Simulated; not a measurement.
**TiRu (Pm-3m), symmetry broken, then relaxed**

Theory: DFT PBEsol, scalar-relativistic, plane waves, PAW. Settings: plane waves to 420 eV, k-mesh 12×12×12 (Γ-centred), Gaussian smearing 0.15 eV. No spin polarisation. Energies are free energies at this smearing, counted from the undisturbed cell; pressure is positive in compression.

The undisturbed cell (relaxed at this level; it needn't be the usual structure):

```
Ti Ru
1.0
     3.04597    0.00000    0.00000
     0.00000    3.04597    0.00000
     0.00000    0.00000    3.04597
Ti Ru
1 1
Cartesian
  1.5230 1.5230 1.5230
  0.0000 0.0000 0.0000
```

The atoms are displaced (Å, in the unstrained cell):

```tsv
atom	ux	uy	uz
Ti1	0.019	-0.001	0.007
Ru2	-0.019	0.001	-0.007
```

Cell and atoms are then relaxed.

Does the relaxation return to the undisturbed structure?

Yes (up to a choice of domain or origin): same space group and volume, and an energy 0.0 meV/atom from it. The disturbance itself cost 2.5 meV/atom. The final space group reads Pm-3m (tolerance 0.05 Å) and the volume changes by 0.03 %.

Final structure:

```
Ti Ru
1.0
     3.04663    0.00004   -0.00024
     0.00004    3.04612    0.00002
    -0.00024    0.00002    3.04619
Ti Ru
1 1
Direct
  0.50001 0.50000 0.50001
  0.99999 0.00000 0.99999
```

The relaxation, step by step (energy from the first step; small jumps at an unchanged geometry come where the plane waves are selected anew for the new cell):

| step | ΔE (meV/atom) | largest force component (eV/Å) | pressure (GPa) |
| --- | --- | --- | --- |
| 1 | 0.0 | 0.230 | 0.13 |
| 2 | -2.2 | 0.083 | 0.09 |
| 3 | -2.5 | 0.001 | -0.06 |
| 4 | -2.5 | 0.001 | -0.06 |

Frames along the relaxation (Å, eV/Å):

```xyz
2
Lattice="3.046 0.000 0.000 0.000 3.046 0.000 0.000 0.000 3.046" Properties=species:S:1:pos:R:3:forces:R:3 pbc="T T T" step=1
Ti    1.541    1.522    1.530   -0.230    0.017   -0.093
Ru   -0.019    0.001   -0.007    0.230   -0.017    0.093
2
Lattice="3.046 0.000 -0.001 0.000 3.046 0.000 -0.001 0.000 3.046" Properties=species:S:1:pos:R:3:forces:R:3 pbc="T T T" step=2
Ti    1.529    1.523    1.525   -0.083    0.006   -0.033
Ru   -0.007    0.000   -0.003    0.083   -0.006    0.033
2
Lattice="3.047 0.000 0.000 0.000 3.046 0.000 0.000 0.000 3.046" Properties=species:S:1:pos:R:3:forces:R:3 pbc="T T T" step=3
Ti    1.523    1.523    1.523   -0.001    0.000    0.000
Ru    0.000    0.000    0.000    0.001    0.000    0.000
2
Lattice="3.047 0.000 0.000 0.000 3.046 0.000 0.000 0.000 3.046" Properties=species:S:1:pos:R:3:forces:R:3 pbc="T T T" step=4
Ti    1.523    1.523    1.523   -0.001    0.000    0.000
Ru    0.000    0.000    0.000    0.001    0.000    0.000
```

Cost: 3 runs of about 1.3 core-minutes in all, on AMD EPYC 9R45 (Zen 5) (shared hosts).